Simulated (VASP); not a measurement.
# CsI (Fm-3m) in VASP: settings compared

Aim: see how the results for CsI move with the level of theory and the settings. Levels: RPBE+D3, RPBE+D3(BJ). Tasks: relaxation of cell and atoms.

All numbers are computed with VASP 6.6.1; they aren't measurements. Logs are shortened: lines on timing, memory, paths and dates and some standing lists are left out, and cuts for length are marked.

### 1 The crystal as given

It takes space group Fm-3m (No. 225, cubic). Conventional cell: a = 7.810 Å, b = 7.810 Å, c = 7.810 Å, α = 90.00°, β = 90.00°, γ = 90.00°. Around Cs (site symmetry m-3m) lie 6 I at 3.91 Å. Around I (site symmetry m-3m) lie 6 Cs at 3.91 Å.

The cell comes from a database or a generator and needn't be the stable form of this composition.

### 2 Relaxation of cell and atoms, RPBE+D3

The input, INCAR:

```
SYSTEM = CsI
PREC     = Accurate       ! precision mode
ENCUT    = 600            ! plane-wave cutoff, eV
EDIFF    = 1E-7           ! SCF threshold, eV
ISMEAR   = -1             ! smearing method
SIGMA    = 0.05           ! smearing width, eV
LREAL    = .FALSE.        ! projectors in reciprocal space
LASPH    = .TRUE.         ! aspherical terms in the spheres
NELM     = 80             ! most SCF steps
ALGO     = Normal         ! electronic algorithm
ISIF     = 3              ! what is computed and relaxed
LWAVE    = .FALSE.        ! write WAVECAR
LCHARG   = .FALSE.        ! write CHGCAR
GGA      = RP             ! functional
IVDW     = 11             ! dispersion correction
IBRION   = 2              ! ionic algorithm
NSW      = 40             ! ionic steps
EDIFFG   = -0.01          ! ionic threshold
```

The input, KPOINTS:

```
regular mesh
0
G
  6 6 6
  0 0 0
```

The input, POSCAR:

```
CsI
1.0
    0.0000000000      3.9050812520      3.9050812520
    3.9050812520      0.0000000000      3.9050812520
    3.9050812520      3.9050812520      0.0000000000
Cs I
1 1
Direct
    0.0000000000      0.0000000000      0.0000000000
    0.5000000000      0.5000000000      0.5000000000
```

Potentials or basis: VASP PAW PBE potentials, release 64 (Cs_sv, I).

Launch:

```sh
$ cat potpaw_PBE.64/Cs_sv/POTCAR potpaw_PBE.64/I/POTCAR > POTCAR
$ mpirun -np 1 vasp_std > vasp.out
```

OUTCAR:

```text
SYSTEM = CsI
   PREC = Accurate
   ENCUT = 600
   EDIFF = 1E-7
   ISMEAR = -1
   LREAL = .FALSE.
   LASPH = .TRUE.
   NELM = 80
   ISIF = 3
   GGA = RP
   IVDW = 11
   IBRION = 2
   NSW = 40
   EDIFFG = -0.01
 IVDW          = 11

 ion  position               nearest neighbor table
   1  0.000  0.000  0.000-
   2  0.500  0.500  0.500-

  LATTYP: Found a face centered cubic cell.
 ALAT       =     7.8101625040

  Lattice vectors:

 A1 = (   0.0000000000,   3.9050812520,   3.9050812520)
 A2 = (   3.9050812520,   0.0000000000,   3.9050812520)
 A3 = (   3.9050812520,   3.9050812520,   0.0000000000)

Analysis of symmetry for initial positions (statically):
=====================================================================
 Subroutine PRICEL returns:
 Original cell was already a primitive cell.

 Routine SETGRP: Setting up the symmetry group for a
 face centered cubic supercell.

 Subroutine GETGRP returns: Found 48 space group operations
 (whereof 48 operations were pure point group operations)
 out of a pool of 48 trial point group operations.

The static configuration has the point symmetry O_h .

Analysis of symmetry for dynamics (positions and initial velocities):
=====================================================================
 Subroutine PRICEL returns:
 Original cell was already a primitive cell.

 Routine SETGRP: Setting up the symmetry group for a
 face centered cubic supercell.

 Subroutine GETGRP returns: Found 48 space group operations
 (whereof 48 operations were pure point group operations)
 out of a pool of 48 trial point group operations.

The dynamic configuration has the point symmetry O_h .

 Subroutine INISYM returns: Found 48 space group operations
 (whereof 48 operations are pure point group operations),
 and found     1 'primitive' translations

----------------------------------------------------------------------------------------

                                     Primitive cell

  volume of cell :     119.1023

  direct lattice vectors                    reciprocal lattice vectors
     0.000000000  3.905081252  3.905081252    -0.128038309  0.128038309  0.128038309
     3.905081252  0.000000000  3.905081252     0.128038309 -0.128038309  0.128038309
     3.905081252  3.905081252  0.000000000     0.128038309  0.128038309 -0.128038309

  length of vectors
     5.522618869  5.522618869  5.522618869     0.221768856  0.221768856  0.221768856

  position of ions in fractional coordinates (direct lattice)
     0.000000000  0.000000000  0.000000000
     0.500000000  0.500000000  0.500000000

  ion indices of the primitive-cell ions
   primitive index   ion index
                 1           1
                 2           2

----------------------------------------------------------------------------------------

 KPOINTS: regular mesh

Automatic generation of k-mesh.
 Grid dimensions read from file:
 generate k-points for:    6    6    6

 Generating k-lattice:

  Cartesian coordinates                     Fractional coordinates (reciprocal lattice)
    -0.021339718  0.021339718  0.021339718     0.166666667  0.000000000  0.000000000
     0.021339718 -0.021339718  0.021339718     0.000000000  0.166666667  0.000000000
     0.021339718  0.021339718 -0.021339718     0.000000000  0.000000000  0.166666667

  Length of vectors
     0.036961476  0.036961476  0.036961476

  Shift w.r.t. Gamma in fractional coordinates (k-lattice)
     0.000000000  0.000000000  0.000000000

 Subroutine IBZKPT returns following result:
 ===========================================

 Found     16 irreducible k-points:

 Following reciprocal coordinates:
            Coordinates               Weight
  0.000000  0.000000  0.000000      1.000000
  0.166667  0.000000  0.000000      8.000000
  0.333333  0.000000  0.000000      8.000000
  0.500000  0.000000  0.000000      4.000000
  0.166667  0.166667  0.000000      6.000000
  0.333333  0.166667  0.000000     24.000000
[... 8 lines left out ...]
 -0.333333  0.333333  0.166667     24.000000
 -0.333333  0.500000  0.166667     12.000000
   k-points           NKPTS =     16   k-points in BZ     NKDIM =     16   number of bands    NBANDS=     12
   number of dos      NEDOS =    301   number of ions     NIONS =      2
   total plane-waves  NPLWV = 110592
   dimension x,y,z NGX =    48 NGY =   48 NGZ =   48
   dimension x,y,z NGXF=    96 NGYF=   96 NGZF=   96
   ions per type =               1   1
   NGX,Y,Z   is equivalent  to a cutoff of  14.45, 14.45, 14.45 a.u.
   NGXF,Y,Z  is equivalent  to a cutoff of  28.90, 28.90, 28.90 a.u.
 SYSTEM =  CsI
   PREC   = accura    normal or accurate (medium, high low for compatibility)
   ISTART =      0    job   : 0-new  1-cont  2-samecut
   ICHARG =      2    charge: 1-file 2-atom 10-const
   ISPIN  =      1    spin polarized calculation?
   LNONCOLLINEAR =      F non collinear calculations
   LSORBIT =      F    spin-orbit coupling
   LASPH  =      T    aspherical Exc in radial PAW
   ENCUT  =  600.0 eV  44.10 Ry    6.64 a.u.  11.03 11.03 11.03*2*pi/ulx,y,z
   NELM   =     80;   NELMIN=  2; NELMDL= -5     # of ELM steps
   EDIFF  = 0.1E-06   stopping-criterion for ELM
   LREAL  =      F    real-space projection
   EDIFFG = -.1E-01   stopping-criterion for IOM
   NSW    =     40    number of steps for IOM
   IBRION =      2    ionic relax: 0-MD 1-quasi-New 2-CG
   NFREE  =      1    steps in history (QN), initial steepest desc. (CG)
   ISIF   =      3    stress and relaxation
   ISYM   =      2    0-nonsym 1-usesym 2-fastsym
   POTIM  = 0.5000    time-step for ionic-motion
   TEBEG  =    0.0;   TEEND  =   0.0 temperature during run
   PSTRESS=    0.0 pullay stress
   NELECT =      16.0000    total number of electrons
   NUPDOWN=      -1.0000    fix difference up-down
   EMIN   =  10.00;   EMAX   =-10.00  energy-range for DOS
   EFERMI =   0.00;   METHOD = LEGACY
   ISMEAR =    -1;   SIGMA  =   0.05  broadening in eV -4-tet -1-fermi 0-gaus
   EFERMI_NEDOS =   21; number of points for ismear=-14 and -15
   IALGO  =     38    algorithm
   IMIX   =      4    mixing-type and parameters
     AMIX     =   0.40;   BMIX     =  1.00
     AMIX_MAG =   1.60;   BMIX_MAG =  1.00
  volume/ion in A,a.u.               =      59.55       401.87
  Fermi-wavevector in a.u.,A,eV,Ry     =   0.838445  1.584432  9.564767  0.702991
  Thomas-Fermi vector in A             =   1.952501
   LORBIT       =      0    0 simple, 1 ext, 2 COOP (PROOUT), +10 PAW based schemes
   GGA     = RP    functional components
   LHFCALC =     F    Hartree Fock is set to
   AEXX    =    0.0000 exact exchange contribution
   IVDW    =    11    specifies the selected vdW correction
   LEPSILON=     F    determine dielectric tensor
   LRPA    =     F    only Hartree local field effects (RPA)
 conjugate gradient relaxation of ions
 non-spin polarized calculation
  energy-cutoff  :      600.00
  volume of cell :      119.10
 maximum number of plane-waves:      3996
 NGX is ok and might be reduce to    48
   NGX = 23   NGY = 23   NGZ = 23

--------------------------------------- Ionic step        1  -------------------------------------------

 number of electron      15.9999999 magnetization

 Free energy of the ion-electron system (eV)
  ---------------------------------------------------
  ext. energy  EPLUGINS =         0.00000000
  ---------------------------------------------------
  free energy    TOTEN  =        -5.17149885 eV

  energy without entropy =       -5.17149885  energy(sigma->0) =       -5.17149885

------------------------ aborting loop because EDIFF is reached ----------------------------------------

 Edisp (eV)   -0.62458

 E8    (eV) :    -0.2075

  FORCE on cell =-STRESS in cart. coord.  units (eV):
  Direction    XX          YY          ZZ          XY          YZ          ZX
  --------------------------------------------------------------------------------------
  -------------------------------------------------------------------------------------
  Total       0.65108     0.65108     0.65108     0.00000     0.00000     0.00000
  in kB       8.75837     8.75837     8.75837     0.00000     0.00000     0.00000
  external pressure =        8.76 kB  Pullay stress =        0.00 kB

 VOLUME and BASIS-vectors are now :
 -----------------------------------------------------------------------------
  energy-cutoff  :      600.00
  volume of cell :      119.10
      direct lattice vectors                 reciprocal lattice vectors
     0.000000000  3.905081252  3.905081252    -0.128038309  0.128038309  0.128038309
     3.905081252  0.000000000  3.905081252     0.128038309 -0.128038309  0.128038309
     3.905081252  3.905081252  0.000000000     0.128038309  0.128038309 -0.128038309
[... 81 lines left out ...]
 POSITION                                       TOTAL-FORCE (eV/Angst)
 -----------------------------------------------------------------------------------
      0.00000      0.00000     -0.00000        -0.000000     -0.000000     -0.000000
      4.02733      4.02733      4.02733         0.000000      0.000000      0.000000
 -----------------------------------------------------------------------------------
    total drift:                               -0.000000     -0.000000     -0.000000

  FREE ENERGIE OF THE ION-ELECTRON SYSTEM (eV)
  ---------------------------------------------------
  free  energy   TOTEN  =        -5.8233846204 eV

  energy  without entropy=       -5.8233846203  energy(sigma->0) =       -5.82338462

--------------------------------------- Ionic step        4  -------------------------------------------

 number of electron      15.9999999 magnetization

 Free energy of the ion-electron system (eV)
  ---------------------------------------------------
  ext. energy  EPLUGINS =         0.00000000
  ---------------------------------------------------
  free energy    TOTEN  =        -5.21301097 eV

  energy without entropy =       -5.21301097  energy(sigma->0) =       -5.21301097

 E-fermi :   0.1726     XC(G=0):  -6.1038

 val. band max:       -0.9827806058   @ k =   0.0000   0.0000   0.0000
 cond. band min:       3.0162285577   @ k =   0.0000   0.0000   0.0000
 fundamental gap:      3.9990091635
 Fermi energy:         0.1726132417

 k-point     1 :       0.0000    0.0000    0.0000
  band No.  band energies     occupation
      1     -21.1679      2.00000
      2     -11.0636      2.00000
      3      -7.9654      2.00000
      4      -7.9654      2.00000
      5      -7.9654      2.00000
      6      -0.9828      2.00000
      7      -0.9828      2.00000
      8      -0.9828      2.00000
      9       3.0162      0.00000
     10       4.8249      0.00000
     11       4.8249      0.00000
     12       4.8249      0.00000

 k-point     2 :       0.1667    0.0000    0.0000
  band No.  band energies     occupation
      1     -21.1668      2.00000
      2     -11.0697      2.00000
      3      -7.9662      2.00000
      4      -7.9662      2.00000
      5      -7.9586      2.00000
      6      -1.1639      2.00000
      7      -1.0487      2.00000
      8      -1.0487      2.00000
      9       3.4782      0.00000
     10       4.8050      0.00000
     11       5.0545      0.00000
     12       5.0545      0.00000
[... 234 lines left out ...]
 POSITION                                       TOTAL-FORCE (eV/Angst)
 -----------------------------------------------------------------------------------
      0.00000      0.00000      0.00000         0.000000      0.000000     -0.000000
      4.01980      4.01980      4.01980        -0.000000     -0.000000      0.000000
 -----------------------------------------------------------------------------------
    total drift:                               -0.000000     -0.000000     -0.000000

  FREE ENERGIE OF THE ION-ELECTRON SYSTEM (eV)
  ---------------------------------------------------
  free  energy   TOTEN  =        -5.8235049665 eV

  energy  without entropy=       -5.8235049665  energy(sigma->0) =       -5.82350497

 reached required accuracy - stopping structural energy minimisation
```

It took 99 s on 1 thread of Intel Xeon Platinum 8375C at 2.90GHz (Ice Lake), shared host; peak memory 0.35 GiB.

Results:

| Quantity | Value |
| --- | --- |
| Free energy | -5.8235 eV |
| Relaxed volume | 64.96 Å³/atom |
| Relaxed cell | a = 5.685 Å, b = 5.685 Å, c = 5.685 Å, α = 60.00°, β = 60.00°, γ = 60.00° |
| Space group after relaxing (to 0.05 Å) | Fm-3m (No. 225) |
| Energy gained by relaxing | 13.7 meV/atom |
| Ionic steps | 4 |
| Pressure after relaxing | 0.0 GPa |
| Band gap on the k mesh | 4.00 eV, direct |
| Dispersion energy per atom | -0.305 eV |

The path:
```
step  energy change (eV)  largest force (eV/Å)  pressure (GPa)  volume (Å³)
   1              0.0000                0.0000            0.88       119.10
   2             -0.0218                0.0000            0.37       124.80
   3             -0.0273                0.0000           -0.05       130.64
   4             -0.0274                0.0000            0.00       129.91
```

Final structure:
```yaml
crystal:
  lattice:
    - [0.00000, 4.01980, 4.01980]
    - [4.01980, 0.00000, 4.01980]
    - [4.01980, 4.01980, 0.00000]
  atoms:
    - { symbol: Cs, position: [0.00000, 0.00000, 0.00000] }
    - { symbol: I, position: [0.50000, 0.50000, 0.50000] }
```

Caveat: the PAW data sets were made with another functional, which shifts forces and pressure a little; spin-orbit coupling is left out, which moves the levels of the heavy elements. As with any semilocal functional, this RPBE gap is likely too small.

### 3 Relaxation of cell and atoms, RPBE+D3(BJ)

INCAR: that of step 2 with these lines changed.

```diff
@@ -14,3 +14,3 @@
 GGA      = RP             ! functional
-IVDW     = 11             ! dispersion correction
+IVDW     = 12             ! dispersion correction
 IBRION   = 2              ! ionic algorithm
```

KPOINTS is that of step 2.

POSCAR is that of step 2.

Potentials or basis: VASP PAW PBE potentials, release 64 (Cs_sv, I).

Launch:

```sh
$ cat potpaw_PBE.64/Cs_sv/POTCAR potpaw_PBE.64/I/POTCAR > POTCAR
$ mpirun -np 1 vasp_std > vasp.out
```

It took 2.1 min on 1 thread of Intel Xeon Platinum 8375C at 2.90GHz (Ice Lake), shared host; peak memory 0.37 GiB.

The run converged. Its results:

```yaml
Free_energy: -7.6316 eV
Relaxed_volume: 40.72 Å³/atom
Relaxed_cell: a = 4.865 Å, b = 4.865 Å, c = 4.865 Å, α = 60.00°, β = 60.00°, γ = 60.00°
Space_group_after_relaxing_to_0.05_Å: Fm-3m (No. 225)
Energy_gained_by_relaxing: 334.0 meV/atom
Ionic_steps: 5
Pressure_after_relaxing: 0.0 GPa
Band_gap_on_the_k_mesh: 3.88 eV, direct
Dispersion_energy_per_atom: -1.753 eV
```

Step by step:
```
step  energy change (eV)  largest force (eV/Å)  pressure (GPa)  volume (Å³)
   1              0.0000                0.0000           -3.66       119.10
   2             -0.4846                0.0000           -3.06        97.14
   3             -0.6646                0.0000           -0.59        83.21
   4             -0.6674                0.0000            0.28        80.63
   5             -0.6680                0.0000           -0.01        81.43
```

Final structure:
```xyz
2
Lattice="0.0000 3.4402 3.4402 3.4402 0.0000 3.4402 3.4402 3.4402 0.0000" Properties=species:S:1:pos:R:3 pbc="T T T"
Cs    0.0000    0.0000    0.0000
I     3.4402    3.4402    3.4402
```

Levels at points of the mesh, in eV from the valence-band top:
| k point | band 4 | band 5 | band 6 | band 7 | band 8 | band 9 | band 10 | band 11 | band 12 |
| --- | --- | --- | --- | --- | --- | --- | --- | --- | --- |
| (0.00, 0.00, 0.00) | -6.40 | -6.40 | -0.03 | -0.03 | -0.03 | 5.13 | 5.47 | 5.47 | 5.47 |
| (0.50, 0.00, 0.00) | -6.38 | -6.07 | -1.49 | -0.89 | -0.89 | 6.68 | 7.27 | 8.11 | 8.11 |
| (0.50, 0.50, 0.00) | -6.67 | -6.67 | -0.06 | 0.00 | 0.00 | 3.88 | 7.32 | 7.35 | 8.66 |

Caveat: the volume moved by over 15 % at a fixed basis, so the end points are rough; the PAW data sets were made with another functional, which shifts forces and pressure a little; spin-orbit coupling is left out, which moves the levels of the heavy elements. A k mesh can miss the band edges.
